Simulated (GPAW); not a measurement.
# CuO (Tenorite) (C2/c) in GPAW: single point with PBE

Aim: the single point of CuO (Tenorite) with PBE.

All numbers are computed with GPAW 26.7.0; they aren't measurements. Logs are shortened: lines on timing, memory, paths and dates and some standing lists are left out, and cuts for length are marked. The log counts tension as positive stress, the text compression.

**1. The undisturbed crystal**

Symmetry: C2/c, No. 15, monoclinic system. Conventional cell: a = 4.684 Å, b = 3.423 Å, c = 5.129 Å, α = 90.00°, β = 99.54°, γ = 90.00°. Cu (site symmetry -1) is surrounded by 4 O at 1.95 to 1.96 Å. Around O (site symmetry 2) lie 4 Cu at 1.95 to 1.96 Å.

**2. Single point, PBE (atoms moved at random, drawn with an rms of 0.05 Å)**

Contents of run.py:

```python
from ase.dft.bandgap import bandgap
from ase.io import read, write
from ase.units import GPa
from gpaw import GPAW, PW

atoms = read('POSCAR')

calc = GPAW(mode=PW(800),
            xc='PBE',
            kpts={'size': (10, 10, 5), 'gamma': True},
            occupations={'name': 'fermi-dirac', 'width': 0.05},
            nbands=33,
            convergence={'density': 1e-05, 'energy': 1e-05},
            maxiter=150,
            txt='gpaw.txt')
atoms.calc = calc
energy = atoms.get_potential_energy()
forces = atoms.get_forces()
stress = atoms.get_stress()
calc.write('gs.gpw')
write('result.traj', atoms)
print(f'Energy: {energy:.6f} eV')
print('Forces (eV/A):')
print(forces.round(4))
print('Stress (GPa):', (stress / GPa).round(3))
print('Fermi level:', round(calc.get_fermi_level(), 4), 'eV')
print(f'Gap: {bandgap(calc)[0]:.4f} eV, direct: {bandgap(calc, direct=True)[0]:.4f} eV')
```

Contents of POSCAR:

```
CuO
1.0
    2.3418500000     -1.7113000000      0.0000000000
    2.3418500000      1.7113000000      0.0000000000
   -0.8500274268      0.0000000000      5.0578693947
Cu O
2 2
Direct
    0.5063060000     -0.0089130000      0.5000460000
   -0.0030500000      0.5118650000      0.0077660000
    0.4125810000      0.5821750000      0.7543040000
    0.5793590000      0.4093460000      0.2516240000
```

Potentials or basis: GPAW PAW data sets (gpaw-data 1.2.1), pw.

Launch:

```
OMP_NUM_THREADS=1 python run.py
```

gpaw.txt:

```text
__  _  _
 | _ |_)|_||  |
 |__||  | ||/\| - 26.7.0

Input parameters:
  mode=PW(ecut=800.0),
  convergence={'density': 1e-05, 'energy': 1e-05},
  kpts=MonkhorstPack(size=(10, 10, 5), gamma=True),
  maxiter=150,
  nbands=33,
  occupations=Occupations(name='fermi-dirac', width=0.05),
  xc=XC(name='PBE')

Diagonalizing LCAO Hamiltonian
Converting LCAO to pw mode

          O

       Cu
           O
          Cu

Atoms  # Å, Bohr magnetons
|   | symbol |        x |         y |        z |    initial magnetic moments |
|---|--------|----------|-----------|----------|-----------------------------|
| 0 |     Cu | 0.739767 | -0.881694 | 2.529167 | ( 0.0000,  0.0000,  0.0000) |
| 1 |     Cu | 1.184967 |  0.881174 | 0.039279 | ( 0.0000,  0.0000,  0.0000) |
| 2 |      O | 1.688390 |  0.290226 | 3.815171 | ( 0.0000,  0.0000,  0.0000) |
| 3 |      O | 2.101512 | -0.290943 | 1.272681 | ( 0.0000,  0.0000,  0.0000) |

Unit cell  # Å
| periodic |         x |         y |        z |  lengths |    angles |
|----------|-----------|-----------|----------|----------|-----------|
|      yes |  2.341850 | -1.711300 | 0.000000 | 2.900484 | 97.690119 |
|      yes |  2.341850 |  1.711300 | 0.000000 | 2.900484 | 97.690119 |
|      yes | -0.850027 |  0.000000 | 5.057869 | 5.128800 | 72.314715 |

Number of symmetries: 1
Symmetry operations  # r_c * U_cc + t_c -> r_c
|   | kind |            matrix            |
|---|------|------------------------------|
| 0 |  E   |  1, 0, 0,  0, 1, 0,  0, 0, 1 |

BZ-sampling:
  Number of BZ points: 500
  Number of IBZ points: 252

  Monkhorst-Pack size: [10, 10, 5]
  Monkhorst-Pack shift: [0.05, 0.05, 0.0]

K-points  # in reciprocal-cell coordinates
|     |                                coordinates |     weight |
|-----|--------------------------------------------|------------|
|   0 | (  0.00000000,   0.00000000,   0.00000000) | 0.00200000 |
|   1 | (  0.00000000,   0.00000000,   0.20000000) | 0.00400000 |
|   2 | (  0.00000000,   0.00000000,   0.40000000) | 0.00400000 |
|   3 | (  0.00000000,   0.10000000,  -0.40000000) | 0.00400000 |
|   4 | (  0.00000000,   0.10000000,  -0.20000000) | 0.00400000 |
|   5 | (  0.00000000,   0.10000000,   0.00000000) | 0.00400000 |
|   6 | (  0.00000000,   0.10000000,   0.20000000) | 0.00400000 |
|   7 | (  0.00000000,   0.10000000,   0.40000000) | 0.00400000 |
|   8 | (  0.00000000,   0.20000000,  -0.40000000) | 0.00400000 |
|   9 | (  0.00000000,   0.20000000,  -0.20000000) | 0.00400000 |
| ... |                                            |            |
| 251 | (  0.50000000,   0.50000000,   0.40000000) | 0.00400000 |

Plane wave coefficients: 2099
Cutoff: 800.0 eV

Spin-components: 1 (collinear spins)
Bands:           33
Projectors:      22
Spin-degeneracy: 2
Datatype:        complex128

Parallelization:
  kpt:    1
  domain: 1
  band:   1

Density:
  Valence electrons: 34.0
  Components: 1
  Grid points: [20 20 35]
  Charge: 0.0  # |e|

Potential:
  Grid points: [20 20 35]

species:
  Cu:
    name:    Copper
    Z:       29.0
    valence: 11
    core:    18
    charge:  0.0  # [|e|]
    compensation charges:
      type: gauss
      rc: 0.33  # [Å]
      lmax: 2
    cutoffs:
      filter: 2.06  # [Å]
      core: 2.43  # [Å]
    projectors
    | kind |    occ | energy [eV] | rcut [Å] |
    |------|--------|-------------|----------|
    |   4s |  1.000 |      -4.609 |    1.164 |
    |   4p |  0.000 |      -0.698 |    1.164 |
    |   3d | 10.000 |      -5.039 |    1.058 |
    |    s |        |      22.603 |    1.164 |
    |    p |        |      26.513 |    1.164 |
    |    d |        |      22.172 |    1.058 |

    Using partial waves for Cu as LCAO basis

  O:
    name:    Oxygen
    Z:       8.0
    valence: 6
    core:    2
    charge:  0.0  # [|e|]
    compensation charges:
      type: gauss
      rc: 0.21  # [Å]
      lmax: 2
    cutoffs:
      filter: 1.17  # [Å]
      core: 0.83  # [Å]
    projectors
    | kind |    occ | energy [eV] | rcut [Å] |
    |------|--------|-------------|----------|
    |   2s |  2.000 |     -23.961 |    0.688 |
    |   2p |  4.000 |      -9.029 |    0.598 |
    |    s |        |       3.251 |    0.688 |
    |    p |        |      18.182 |    0.598 |
    |    d |        |       0.000 |    0.619 |

    Using partial waves for O as LCAO basis

Reference energy: -94124.608285  # eV

eigensolver:
  PPCG
  Converge bands: occupied
  niter=2

density mixing:
  MSR1-Mixer
  Pratt-step length: 0.05
  Maximum mixing coefficient: 0.75
  Old densities: 10
  SVD Regularization: 0.005
  Good broyden scale: 1.0
  Trust region scale: 1.0
  Backstep threshold: 4.0
  History deletion threshold: 6.0
  Fourier metric: weight=20.0, sigma=0.015

occupation numbers:
  Fermi-Dirac:
    width: 0.0500  # eV

poisson solver:
  ecut: 6400.0  # eV

xc functional:
  name: PBE with 2 nearest neighbor stencil

convergence criteria:
- Maximum integral of absolute [dens]ity change: 1e-05 electrons / valence electron
- Maximum [total energy] change in last 3 cyles: 1e-05 eV / valence electron
- Maximum integral of absolute [eigenst]ate change: 4e-08 eV^2 / valence electron
maximum number of iterations: 150

SCF iterations
|iter     | |      energy | eigst |  dens |
|---------|-|-------------|-------|-------|
|iter:   1| |  -25.847216 | +0.20 |       |
|iter:   2| |  -23.350090 | -1.83 | -0.89 |
|iter:   3| |  -20.811295 | -1.14 | -0.99 |
|iter:   4| |  -19.868983 | -2.34 | -1.20 |
|iter:   5| |  -19.814379 | -3.16 | -1.58 |
|iter:   6| |  -19.783634 | -3.19 | -1.72 |
|iter:   7| |  -19.776607 | -3.44 | -2.28 |
|iter:   8| |  -19.774564 | -4.29 | -2.63 |
|iter:   9| |  -19.774455 | -5.33 | -2.89 |
|iter:  10| |  -19.774450c| -6.23 | -3.35 |
|iter:  11| |  -19.774451c| -7.47c| -4.04 |
|iter:  12| |  -19.774450c| -8.38c| -4.65 |
|iter:  13| |  -19.774450c| -8.25c| -5.12c|

Converged in 13 steps
Energy contributions relative to reference atoms: (reference = -94124.608285)

Energy contributions:
  Kinetic:           2.130336
  Coulomb:          -7.385710
  Zero:              0.627881
  External:          0.000000
  Xc:              -15.137377
  Entropy:          -0.019162
  Spinorbit:         0.000000
  ----------------------------
  Free energy:     -19.784031
  Extrapolated:    -19.774450

dipole moment: (11.788485, -0.059363, -10.483494)  # |e|*Ang

Fermi level: 6.534
Eigenvalues  # (at kpt = [0.000, 0.000, 0.000])
| band index |      eig [eV] | occ [0-2] |
|------------|---------------|-----------|
|          0 |       -13.381 |     2.000 |
|        ... |               |           |
|          8 |         3.548 |     2.000 |
|          9 |         3.574 |     2.000 |
|         10 |         3.837 |     2.000 |
|         11 |         3.931 |     2.000 |
|         12 |         4.170 |     2.000 |
|         13 |         4.325 |     2.000 |
|         14 |         4.387 |     2.000 |
|         15 |         4.881 |     2.000 |
|         16 |         6.740 |     0.032 |
|         17 |         7.473 |     0.000 |
|         18 |         8.249 |     0.000 |
|         19 |        12.562 |     0.000 |
|         20 |        14.716 |     0.000 |
|         21 |        19.867 |     0.000 |
|         22 |        22.254 |     0.000 |
|         23 |        23.034 |     0.000 |
|        ... |               |           |
|         32 |        30.056 |     0.000 |

No gap
No difference between direct/indirect transitions

Forces  # eV/Ang
|        x |        y |        z |
|----------|----------|----------|
| -0.04042 |  0.14472 |  0.42610 |  # Cu   0
| -0.19618 |  0.04277 | -0.35586 |  # Cu   1
|  0.09147 | -0.31605 | -0.11959 |  # O    2
|  0.14501 |  0.12853 |  0.04945 |  # O    3

Stress tensor  # eV/Ang^3
|         x |         y |         z |
|-----------|-----------|-----------|
| -0.049520 |  0.001428 |  0.012503 |
|  0.001428 | -0.048812 |  0.003369 |
|  0.012503 |  0.003369 | -0.044662 |

# Writing to gs.gpw (mode='')
```

It took 4.9 min on 1 thread of Arm Neoverse V2, shared host; peak memory 0.55 GiB.

What came out:

```
Free energy            : -19.7840 eV
Pressure               : 7.6 GPa
Largest force          : 0.452 eV/Å
Band gap on the k mesh : none (metal or under the smearing width)
```

Forces in eV/Å, atoms in the order of the input:
```
Cu  -0.040  0.145  0.426
Cu  -0.196  0.043 -0.356
O    0.091 -0.316 -0.120
O    0.145  0.129  0.049
```

Levels at points of the mesh, in eV from the Fermi level:
```csv
k point,band 14,band 15,band 16,band 17,band 18,band 19,band 20,band 21
"(0.00, 0.00, 0.00)",-2.21,-2.15,-1.65,0.21,0.94,1.72,6.03,8.18
"(0.00, 0.50, 0.00)",-1.60,-1.51,-1.41,-0.02,0.28,4.97,6.33,6.93
"(0.50, 0.00, 0.00)",-1.60,-1.50,-1.40,-0.02,0.24,4.88,6.33,6.99
"(0.50, 0.50, 0.00)",-2.11,-1.66,-1.22,-0.65,1.07,3.38,7.08,8.55
```

Caveat: with this Cu data set, volumes or pressures lay over 1.5 % or 2 GPa off other programs in two to four cells of ten; the run has no spin polarisation; semilocal functionals often make such compounds metallic where correlation or magnetic order opens a gap, which also shifts bond lengths.
